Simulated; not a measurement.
GaF₃ (R-3c), random displacements

Computed with an electronic-structure code, DFT LDA, scalar-relativistic, plane waves, PAW. The runs took a 420 eV cutoff, a Γ-centred 6×6×6 mesh and Gaussian smearing (0.05 eV). No spin polarisation. Energies are free energies at this smearing, counted from the undisturbed cell; pressure is positive in compression.

The undisturbed cell (as given, not relaxed at this level):

```yaml
crystal:
  lattice:
    - [2.50600, 1.44684, 4.33000]
    - [-2.50600, 1.44684, 4.33000]
    - [0.00000, -2.89368, 4.33000]
  atoms:
    - { symbol: Ga, position: [0.50000, 0.50000, 0.50000] }
    - { symbol: Ga, position: [0.00000, 0.00000, 0.00000] }
    - { symbol: F, position: [0.64245, 0.25000, 0.85755] }
    - { symbol: F, position: [0.85755, 0.64245, 0.25000] }
    - { symbol: F, position: [0.25000, 0.85755, 0.64245] }
    - { symbol: F, position: [0.35755, 0.75000, 0.14245] }
    - { symbol: F, position: [0.14245, 0.35755, 0.75000] }
    - { symbol: F, position: [0.75000, 0.14245, 0.35755] }
```

After a displacement of all atoms with no net shift and a strain of the cell, the run gives ΔE = 85.4 meV/atom; stress (xx, yy, zz, yz, xz, xy; compression positive) (-9.98, -10.44, -9.98, 0.97, 2.50, -4.70) GPa; gap on the mesh 4.08 eV.

| atom | Fx (eV/Å) | Fy | Fz |
| --- | --- | --- | --- |
| Ga1 | -0.095 | -0.043 | -0.937 |
| Ga2 | -1.296 | -0.013 | -0.944 |
| F3 | 0.968 | -0.422 | 0.592 |
| F4 | -0.220 | 0.685 | 0.517 |
| F5 | -0.105 | -0.144 | 0.107 |
| F6 | 0.078 | -0.812 | 0.588 |
| F7 | 0.451 | 0.272 | 0.098 |
| F8 | 0.219 | 0.477 | -0.020 |

Problem. Which displacements (Å, in the unstrained cell) and strain were applied?

Solution.
```
atom ux uy uz
 Ga1  -0.01   0.00   0.06
 Ga2   0.08  -0.02   0.09
  F3  -0.01   0.06  -0.02
  F4  -0.03  -0.04  -0.02
  F5   0.00  -0.07  -0.02
  F6   0.05   0.07  -0.03
  F7  -0.03   0.00  -0.01
  F8  -0.05   0.00  -0.05
```
Strain (Voigt, engineering shear): (0.0273, 0.0295, 0.0208, -0.0199, 0.0075, 0.0875).

Of two timed runs behind this (LDA single point; inputs of 8 atoms), the shorter took 10 s of wall time and the longer 43 s, on 2 threads (processor not recorded). Launch command: `dft run input.yaml --threads 2 --pin off --max-ram 2560MiB --backend cpu --events-out ev --progress --plain --runs-dir out`. The program was a development build.
